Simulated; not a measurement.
Clean, relaxed (001) surface of SiNi₂, space group P6_3/mmc (No. 194) (top face towards +c; atoms held fixed, by place in the list: 1, 2, 3, 4, 5, 6):

```yaml
crystal:
  lattice:
    - [3.86846, 0.00000, 0.00000]
    - [-1.93423, 3.35019, 0.00000]
    - [0.00000, 0.00000, 25.60472]
  atoms:
    - { symbol: Si, position: [0.66667, 0.33333, 0.33197] }
    - { symbol: Ni, position: [0.33333, 0.66667, 0.33197] }
    - { symbol: Ni, position: [0.00000, 0.00000, 0.37998] }
    - { symbol: Si, position: [0.33333, 0.66667, 0.42799] }
    - { symbol: Ni, position: [0.66667, 0.33333, 0.42799] }
    - { symbol: Ni, position: [0.00000, 0.00000, 0.47600] }
    - { symbol: Si, position: [0.66667, 0.33333, 0.52742] }
    - { symbol: Ni, position: [0.33333, 0.66667, 0.52287] }
    - { symbol: Ni, position: [0.00000, 0.00000, 0.56980] }
    - { symbol: Si, position: [0.33333, 0.66667, 0.63640] }
    - { symbol: Ni, position: [0.66667, 0.33333, 0.61825] }
    - { symbol: Ni, position: [0.00000, 0.00000, 0.66236] }
```

Theory: DFT PBEsol, scalar-relativistic, plane waves, PAW. Cutoff 420 eV; k points 9×9×1 on the computed 12-atom cell (Γ-centred); Gaussian smearing, width 0.10 eV; no spin polarisation. The cell repeats along c with a dipole correction in the vacuum.

Cu (atom) is adsorbed on the top face, one adsorbate per 13.0 Å², and relaxed from 2 starting sites (fractions of a and b). The adsorption energy is E(slab + adsorbate) − E(slab) − E(free adsorbate, spin-polarised where open-shell). Heights count from the highest slab atom after relaxation. Δφ is the top face's. Δp counts per cell along +c. Bonded neighbours lie within 1.25 times the sum of covalent radii (1.35 for H) and, on that scale, within 12 % of the closest. With the adsorbate the cell is lengthened along c to keep the vacuum.

```json
{"start": "top (Ni) at (0.00, 0.00)", "ends at": "(0.00, 0.00), 1 bonded neighbour (Ni)", "E_ads (eV)": "-2.12", "height (Å)": "2.24", "shortest contact": "Cu–Ni 2.24 Å", "Δφ (eV)": "-0.74", "Δp (e·Å)": "+0.053"}
{"start": "bridge (Si-Ni) at (0.17, 0.33)", "ends at": "(0.33, 0.66), 4 bonded neighbours (Ni and Si)", "E_ads (eV)": "-3.58", "height (Å)": "1.08", "shortest contact": "Cu–Si 2.26 Å", "Δφ (eV)": "-0.21", "Δp (e·Å)": "+0.019"}
```

Among the sites tried, the lowest end comes from the bridge (Si-Ni) at (0.17, 0.33) start; other sites may lie lower.

Each end is the local minimum or symmetric point that its start leads to.

The adsorbed runs have no spin polarisation, so weakly bound open-shell ends lie too high.

Wall times, where recorded: PBEsol single point, 54 s on one thread; PBEsol cell relaxation (6 atoms), 70 s on one thread; PBEsol relaxation (3 runs, 12 to 13 atoms), 76 s to 6.3 min each on 4 threads. They ran on various Arm Neoverse and Intel Xeon processors (where recorded). Launch command of the longest: `dft run input.yaml --threads 4 --pin off --max-ram 10240MiB --backend cpu --events-out ev --progress --plain --runs-dir out`. This isn't a like-for-like benchmark. Some hosts were shared with other jobs. The program was a development build.
